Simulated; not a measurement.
# How much do the gradients of LuPO4 depend on the method?

Cell: a structure deposited in the COD (listed for 873 K), ions relaxed with PBE at fixed cell.

Space group I4_1/amd:1 (No. 141); a = 6.8132, c = 5.9814 Å.

| site | Wyckoff | site symmetry | x | y | z |
| --- | --- | --- | --- | --- | --- |
| Lu | 4a | -4m2 | 0.0000 | 0.5000 | 0.2500 |
| P | 4b | -4m2 | 0.0000 | 0.0000 | 0.5000 |
| O | 16h | .m. | 0.0000 | 0.1772 | 0.3372 |

One atom of each set is listed; the run and its k-mesh use a cell of 12 atoms with edges of 5.67, 5.67, 5.67 Å.

First run. Computed with an electronic-structure code: DFT, PBE, plane waves and PAW, scalar-relativistic, 420 eV cutoff, Γ-centred 5×5×5 k-points, Fermi–Dirac smearing 0.02 eV.

| site | V_zz (10²¹ V/m²) | η |
| --- | --- | --- |
| Lu | -3.50 | 0.00 |
| P | -0.63 | 0.00 |
| O | 9.30 | 0.21 |

Second run. The same atoms and settings, except that spin–orbit coupling is included (fully relativistic PAW files).

(1) Given the first result, estimate the second.

Answers

(1) 

```
site   V_zz     η  change of V_zz
  Lu  -3.61  0.00           -0.11
   P  -0.63  0.00            0.00
   O   9.30  0.22            0.00
```

The largest change of V_zz is on Lu, from -3.50 to -3.61. In per cent, |V_zz| changes by +3 on Lu, -1 on P, 0 on O (all sites that start above 0.5).

Of two timed runs behind this (inputs of 12 atoms), the shorter took 54 s of wall time and the longer 2.6 min, on one thread of Arm Neoverse V1. Launch command: `dft run input.yaml --threads 1 --pin off --max-ram 2560MiB --backend cpu --events-out ev --progress --plain --runs-dir out`. The hosts were shared with other jobs. The program was a development build.
